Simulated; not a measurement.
Runs of the program on SnS2 (Berndtite-2T). Symmetry: P-3m1, No. 164, trigonal system. Conventional cell: a = 3.639 Å, b = 3.639 Å, c = 5.868 Å, α = 90.00°, β = 90.00°, γ = 120.00°. Around Sn (site symmetry -3m) lie 6 S at 2.56 Å. S (site symmetry 3m) is surrounded by 3 Sn at 2.56 Å.

```tsv
task	level	cell	points for each segment of the path	gap on the mesh (eV)	pressure (GPa)	relaxed volume (Å³/atom)
relaxation of cell and atoms	RPBE	relaxed	-	(b)	0.0	(a)
relaxation of cell and atoms	LDA	relaxed	-	1.16	0.0	21.72
band structure	exchange-only PBE	as given	14	1.48	15.3	-
relaxation of cell and atoms	BLYP+D3(BJ)	relaxed	-	0.95	0.0	(c)
```

Alike in all rows: potentials or basis built-in PAW; no spin polarisation; k mesh 8 × 8 × 5; cutoff (eV) 420; smearing fermi-dirac 0.05 eV.

Task: Fill in the values left out.

Result: (a) 31.06; (b) 1.62; (c) 22.17.

Caveats: spin-orbit coupling is left out, which moves the levels of the heavy elements; the PAW data sets come from PBE, with cores solved anew for the run's functional, which leaves a small shift of forces and pressure; odd divisions of the mesh miss points on the zone boundary, where band edges often lie, so the gap on the mesh can be too wide (some runs); the plane-wave basis is chosen anew once the cell has moved, so the energies of steps on either side of that aren't comparable (some runs); the volume moved by over 15 % (some runs); this functional lacks dispersion, which binds the layers, so the pressure and a relaxed spacing across them are unreliable, and here the layers came unbound (some runs); the volume moved by +38 % from the deposited cell, more than functionals usually miss (some runs).

A k mesh can miss the band edges, and the runs leave out spin-orbit coupling on Sn.

Runs at the PBE level aren't shown here.

Timing: 4 timed runs behind this (inputs of 3 atoms) took 3.7 to 16 s of wall time each, on 2 threads of Intel Xeon at 2.6 GHz (Ice Lake). Among them: LDA cell relaxation, 5.7 s; BLYP+D3(BJ) cell relaxation, 6 s; RPBE cell relaxation, 16 s. Launch command: `dft run input.yaml --threads 2 --pin off --max-ram 5120MiB --backend cpu --events-out ev --progress --plain --runs-dir out`. This isn't a like-for-like benchmark. The hosts were shared, and the program was a development build.
